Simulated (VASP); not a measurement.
# AgBr (Fm-3m) in VASP: single point with r2SCAN

Aim: the single point of AgBr with r2SCAN.

Program: VASP 6.6.1. These are calculated values, not measurements. Logs are shortened: lines on timing, memory, paths and dates and some standing lists are left out, and cuts for length are marked.

## 1. The structure

The structure is cubic, space group Fm-3m (No. 225). The conventional cell has a = 5.786 Å, b = 5.786 Å, c = 5.786 Å, α = 90.00°, β = 90.00°, γ = 90.00°. Around Ag (site symmetry m-3m) lie 6 Br at 2.89 Å. Around Br (site symmetry m-3m) lie 6 Ag at 2.89 Å.

## 2. Single point, r2SCAN

POSCAR

```
AgBr
1.0
    0.0000000000      2.8930459152      2.8930459152
    2.8930459152      0.0000000000      2.8930459152
    2.8930459152      2.8930459152      0.0000000000
Ag Br
1 1
Direct
    0.0000000000      0.0000000000      0.0000000000
    0.5000000000      0.5000000000      0.5000000000
```

INCAR.step1

```
SYSTEM = AgBr
PREC     = Accurate       ! precision mode
ENCUT    = 520            ! plane-wave cutoff, eV
ISMEAR   = 0              ! smearing method
SIGMA    = 0.01           ! smearing width, eV
LREAL    = .FALSE.        ! projectors in reciprocal space
LASPH    = .TRUE.         ! aspherical terms in the spheres
NELM     = 80             ! most SCF steps
NBANDS   = 16             ! bands
GGA      = PE             ! functional
ALGO     = Normal         ! electronic algorithm
EDIFF    = 1E-4           ! SCF threshold, eV
LWAVE    = .TRUE.         ! write WAVECAR
LCHARG   = .FALSE.        ! write CHGCAR
```

INCAR.step2

```
SYSTEM = AgBr
PREC     = Accurate       ! precision mode
ENCUT    = 520            ! plane-wave cutoff, eV
EDIFF    = 1E-6           ! SCF threshold, eV
ISMEAR   = 0              ! smearing method
SIGMA    = 0.01           ! smearing width, eV
LREAL    = .FALSE.        ! projectors in reciprocal space
LASPH    = .TRUE.         ! aspherical terms in the spheres
NELM     = 80             ! most SCF steps
ALGO     = Normal         ! electronic algorithm
ISIF     = 2              ! what is computed and relaxed
LWAVE    = .FALSE.        ! write WAVECAR
LCHARG   = .FALSE.        ! write CHGCAR
METAGGA  = R2SCAN         ! meta-GGA
LMIXTAU  = .TRUE.       
NBANDS   = 16             ! bands
ISTART   = 1
```

KPOINTS

```
Automatic mesh
0
G
  6 6 6
  0 0 0
```

Potentials or basis: VASP PAW PBE potentials, release 64 (Ag, Br).

On the command line:

```bash
$ cat potpaw_PBE.64/Ag/POTCAR potpaw_PBE.64/Br/POTCAR > POTCAR
$ cp INCAR.step1 INCAR
$ mpirun -np 1 vasp_std > vasp.out
$ cp INCAR.step2 INCAR
$ mpirun -np 1 vasp_std > vasp.out
```

OUTCAR:

```text
SYSTEM = AgBr
   PREC = Accurate
   ENCUT = 520
   EDIFF = 1E-6
   ISMEAR = 0
   LREAL = .FALSE.
   LASPH = .TRUE.
   NELM = 80
   ISIF = 2
   METAGGA = R2SCAN
   ISTART = 1

 ion  position               nearest neighbor table
   1  0.000  0.000  0.000-   2 2.89   2 2.89   2 2.89   2 2.89   2 2.89   2 2.89
   2  0.500  0.500  0.500-   1 2.89   1 2.89   1 2.89   1 2.89   1 2.89   1 2.89

  LATTYP: Found a face centered cubic cell.
 ALAT       =     5.7860918304

  Lattice vectors:

 A1 = (   0.0000000000,   2.8930459152,   2.8930459152)
 A2 = (   2.8930459152,   0.0000000000,   2.8930459152)
 A3 = (   2.8930459152,   2.8930459152,   0.0000000000)

Analysis of symmetry for initial positions (statically):
=====================================================================
 Subroutine PRICEL returns:
 Original cell was already a primitive cell.

 Routine SETGRP: Setting up the symmetry group for a
 face centered cubic supercell.

 Subroutine GETGRP returns: Found 48 space group operations
 (whereof 48 operations were pure point group operations)
 out of a pool of 48 trial point group operations.

The static configuration has the point symmetry O_h .

Analysis of symmetry for dynamics (positions and initial velocities):
=====================================================================
 Subroutine PRICEL returns:
 Original cell was already a primitive cell.

 Routine SETGRP: Setting up the symmetry group for a
 face centered cubic supercell.

 Subroutine GETGRP returns: Found 48 space group operations
 (whereof 48 operations were pure point group operations)
 out of a pool of 48 trial point group operations.

The dynamic configuration has the point symmetry O_h .

 Subroutine INISYM returns: Found 48 space group operations
 (whereof 48 operations are pure point group operations),
 and found     1 'primitive' translations

----------------------------------------------------------------------------------------

                                     Primitive cell

  volume of cell :      48.4279

  direct lattice vectors                    reciprocal lattice vectors
     0.000000000  2.893045915  2.893045915    -0.172828228  0.172828228  0.172828228
     2.893045915  0.000000000  2.893045915     0.172828228 -0.172828228  0.172828228
     2.893045915  2.893045915  0.000000000     0.172828228  0.172828228 -0.172828228

  length of vectors
     4.091384770  4.091384770  4.091384770     0.299347272  0.299347272  0.299347272

  position of ions in fractional coordinates (direct lattice)
     0.000000000  0.000000000  0.000000000
     0.500000000  0.500000000  0.500000000

  ion indices of the primitive-cell ions
   primitive index   ion index
                 1           1
                 2           2

----------------------------------------------------------------------------------------

 KPOINTS: Automatic mesh

Automatic generation of k-mesh.
 Grid dimensions read from file:
 generate k-points for:    6    6    6

 Generating k-lattice:

  Cartesian coordinates                     Fractional coordinates (reciprocal lattice)
    -0.028804705  0.028804705  0.028804705     0.166666667  0.000000000  0.000000000
     0.028804705 -0.028804705  0.028804705     0.000000000  0.166666667  0.000000000
     0.028804705  0.028804705 -0.028804705     0.000000000  0.000000000  0.166666667

  Length of vectors
     0.049891212  0.049891212  0.049891212

  Shift w.r.t. Gamma in fractional coordinates (k-lattice)
     0.000000000  0.000000000  0.000000000

 Subroutine IBZKPT returns following result:
 ===========================================

 Found     16 irreducible k-points:

 Following reciprocal coordinates:
            Coordinates               Weight
  0.000000  0.000000  0.000000      1.000000
  0.166667  0.000000  0.000000      8.000000
  0.333333  0.000000  0.000000      8.000000
  0.500000  0.000000  0.000000      4.000000
  0.166667  0.166667  0.000000      6.000000
  0.333333  0.166667  0.000000     24.000000
[... 8 lines left out ...]
 -0.333333  0.333333  0.166667     24.000000
 -0.333333  0.500000  0.166667     12.000000
   k-points           NKPTS =     16   k-points in BZ     NKDIM =     16   number of bands    NBANDS=     16
   number of dos      NEDOS =    301   number of ions     NIONS =      2
   total plane-waves  NPLWV =  27000
   dimension x,y,z NGX =    30 NGY =   30 NGZ =   30
   dimension x,y,z NGXF=    60 NGYF=   60 NGZF=   60
   ions per type =               1   1
   NGX,Y,Z   is equivalent  to a cutoff of  12.19, 12.19, 12.19 a.u.
   NGXF,Y,Z  is equivalent  to a cutoff of  24.38, 24.38, 24.38 a.u.
 SYSTEM =  AgBr
   PREC   = accura    normal or accurate (medium, high low for compatibility)
   ISTART =      1    job   : 0-new  1-cont  2-samecut
   ICHARG =      0    charge: 1-file 2-atom 10-const
   ISPIN  =      1    spin polarized calculation?
   LNONCOLLINEAR =      F non collinear calculations
   LSORBIT =      F    spin-orbit coupling
   LASPH  =      T    aspherical Exc in radial PAW
   ENCUT  =  520.0 eV  38.22 Ry    6.18 a.u.   7.61  7.61  7.61*2*pi/ulx,y,z
   NELM   =     80;   NELMIN=  2; NELMDL=  0     # of ELM steps
   EDIFF  = 0.1E-05   stopping-criterion for ELM
   LREAL  =      F    real-space projection
   EDIFFG = 0.1E-04   stopping-criterion for IOM
   NSW    =      0    number of steps for IOM
   IBRION =     -1    ionic relax: 0-MD 1-quasi-New 2-CG
   NFREE  =      0    steps in history (QN), initial steepest desc. (CG)
   ISIF   =      2    stress and relaxation
   ISYM   =      2    0-nonsym 1-usesym 2-fastsym
   POTIM  = 0.5000    time-step for ionic-motion
   TEBEG  =    0.0;   TEEND  =   0.0 temperature during run
   PSTRESS=    0.0 pullay stress
   NELECT =      18.0000    total number of electrons
   NUPDOWN=      -1.0000    fix difference up-down
   EMIN   =  10.00;   EMAX   =-10.00  energy-range for DOS
   EFERMI =   0.00;   METHOD = LEGACY
   ISMEAR =     0;   SIGMA  =   0.01  broadening in eV -4-tet -1-fermi 0-gaus
   EFERMI_NEDOS =   21; number of points for ismear=-14 and -15
   IALGO  =     38    algorithm
   IMIX   =      4    mixing-type and parameters
     AMIX     =   0.40;   BMIX     =  1.00
     AMIX_MAG =   1.60;   BMIX_MAG =  1.00
  volume/ion in A,a.u.               =      24.21       163.40
  Fermi-wavevector in a.u.,A,eV,Ry     =   1.177065  2.224330 18.850618  1.385481
  Thomas-Fermi vector in A             =   2.313418
   LORBIT       =      0    0 simple, 1 ext, 2 COOP (PROOUT), +10 PAW based schemes
   METAGGA = R2SCAN    functional components
   LHFCALC =     F    Hartree Fock is set to
   AEXX    =    0.0000 exact exchange contribution
   IVDW    =     0    specifies the selected vdW correction
   LEPSILON=     F    determine dielectric tensor
   LRPA    =     F    only Hartree local field effects (RPA)
 non-spin polarized calculation
 Gauss-broadening in eV      SIGMA  =   0.01
  energy-cutoff  :      520.00
  volume of cell :       48.43
 maximum number of plane-waves:      1315
   NGX = 15   NGY = 15   NGZ = 15

 number of electron      18.0000004 magnetization

 Free energy of the ion-electron system (eV)
  ---------------------------------------------------
  ext. energy  EPLUGINS =         0.00000000
  ---------------------------------------------------
  free energy    TOTEN  =       -35.51366362 eV

  energy without entropy =      -35.51366362  energy(sigma->0) =      -35.51366362

 E-fermi :   3.0828     XC(G=0): -10.2419

 val. band max:        3.0283108920   @ k =   0.5000   0.0000   0.0000
 cond. band min:       4.2737515918   @ k =   0.0000   0.0000   0.0000
 fundamental gap:      1.2454406998
 Fermi energy:         3.0828088616

 k-point     1 :       0.0000    0.0000    0.0000
  band No.  band energies     occupation
      1     -12.4219      2.00000
      2       0.3497      2.00000
      3       0.3497      2.00000
      4       0.3497      2.00000
      5       0.3571      2.00000
      6       0.3571      2.00000
[... 8 lines left out ...]
     15      15.5868      0.00000
     16      15.5868      0.00000

 k-point     2 :       0.1667    0.0000    0.0000
  band No.  band energies     occupation
      1     -12.3228      2.00000
      2      -0.3302      2.00000
      3      -0.2656      2.00000
      4      -0.2656      2.00000
      5       0.4187      2.00000
      6       0.4187      2.00000
[... 8 lines left out ...]
     15      14.5761      0.00000
     16      14.8698      0.00000

 k-point     3 :       0.3333    0.0000    0.0000
  band No.  band energies     occupation
      1     -12.1117      2.00000
      2      -1.5880      2.00000
      3      -0.8609      2.00000
      4      -0.8609      2.00000
      5       0.5599      2.00000
      6       0.5599      2.00000
[... 8 lines left out ...]
     15      15.6611      0.00000
     16      15.6611      0.00000

 k-point     4 :       0.5000    0.0000    0.0000
  band No.  band energies     occupation
      1     -11.9987      2.00000
      2      -2.1048      2.00000
      3      -1.0745      2.00000
      4      -1.0745      2.00000
      5       0.6330      2.00000
      6       0.6330      2.00000
[... 8 lines left out ...]
     15      16.8671      0.00000
     16      16.8671      0.00000
[... 172 lines left out ...]
 k-point    14 :       0.5000    0.3333    0.1667
  band No.  band energies     occupation
      1     -12.0147      2.00000
      2      -1.5293      2.00000
      3      -0.8622      2.00000
      4      -0.5023      2.00000
      5       0.5263      2.00000
      6       0.6389      2.00000
[... 8 lines left out ...]
     15      17.5556      0.00000
     16      18.8481      0.00000

 k-point    15 :      -0.3333    0.3333    0.1667
  band No.  band energies     occupation
      1     -11.9537      2.00000
      2      -1.4266      2.00000
      3      -0.9166      2.00000
      4      -0.8931      2.00000
      5       0.5928      2.00000
      6       0.6511      2.00000
[... 8 lines left out ...]
     15      16.4831      0.00000
     16      18.3444      0.00000

 k-point    16 :      -0.3333    0.5000    0.1667
  band No.  band energies     occupation
      1     -11.9459      2.00000
      2      -1.0287      2.00000
      3      -0.8981      2.00000
      4      -0.5591      2.00000
      5       0.7234      2.00000
      6       0.7282      2.00000
[... 8 lines left out ...]
     15      17.3808      0.00000
     16      18.4699      0.00000

------------------------ aborting loop because EDIFF is reached ----------------------------------------

  FORCE on cell =-STRESS in cart. coord.  units (eV):
  Direction    XX          YY          ZZ          XY          YZ          ZX
  --------------------------------------------------------------------------------------
  -------------------------------------------------------------------------------------
  Total       -0.0163621     -0.0163621     -0.0163621      0.0000000      0.0000000      0.0000000
  in kB       -0.5413182     -0.5413182     -0.5413182      0.0000000      0.0000000      0.0000000
  external PRESSURE =      -0.5413182 kB  Pullay stress =       0.0000000 kB

 VOLUME and BASIS-vectors are now :
 -----------------------------------------------------------------------------
  energy-cutoff  :      520.00
  volume of cell :       48.43
      direct lattice vectors                 reciprocal lattice vectors
     0.000000000  2.893045915  2.893045915    -0.172828228  0.172828228  0.172828228
     2.893045915  0.000000000  2.893045915     0.172828228 -0.172828228  0.172828228
     2.893045915  2.893045915  0.000000000     0.172828228  0.172828228 -0.172828228

 POSITION                                       TOTAL-FORCE (eV/Angst)
 -----------------------------------------------------------------------------------
      0.00000      0.00000      0.00000         0.000000      0.000000      0.000000
      2.89305      2.89305      2.89305        -0.000000     -0.000000     -0.000000
 -----------------------------------------------------------------------------------
    total drift:                               -0.000000      0.000000      0.000000

  FREE ENERGIE OF THE ION-ELECTRON SYSTEM (eV)
  ---------------------------------------------------
  free  energy   TOTEN  =       -35.5136636198 eV

  energy  without entropy=      -35.5136636198  energy(sigma->0) =      -35.51366362
```

Run time: 1.8 min. Hardware: 1 thread of Intel Xeon 6975P-C, shared host; peak memory 0.17 GiB.

What came out:

- Free energy: -35.5137 eV
- Pressure: -0.1 GPa
- Band gap on the k mesh: 1.25 eV, indirect (least direct gap 3.19 eV)

Levels at points of the mesh, in eV from the valence-band top:
| k point | band 6 | band 7 | band 8 | band 9 | band 10 | band 11 | band 12 | band 13 |
| --- | --- | --- | --- | --- | --- | --- | --- | --- |
| (0.00, 0.00, 0.00) | -2.67 | -1.94 | -1.94 | -1.94 | 1.25 | 10.42 | 10.42 | 10.42 |
| (0.50, 0.00, 0.00) | -2.40 | -2.06 | 0.00 | 0.00 | 4.31 | 7.08 | 7.41 | 7.41 |
| (0.50, 0.50, 0.00) | -2.52 | -2.30 | -2.30 | -2.19 | 2.19 | 7.45 | 9.61 | 11.76 |

Caveat: the PAW data sets were made with another functional, which shifts forces and pressure a little. A k mesh can miss the band edges.
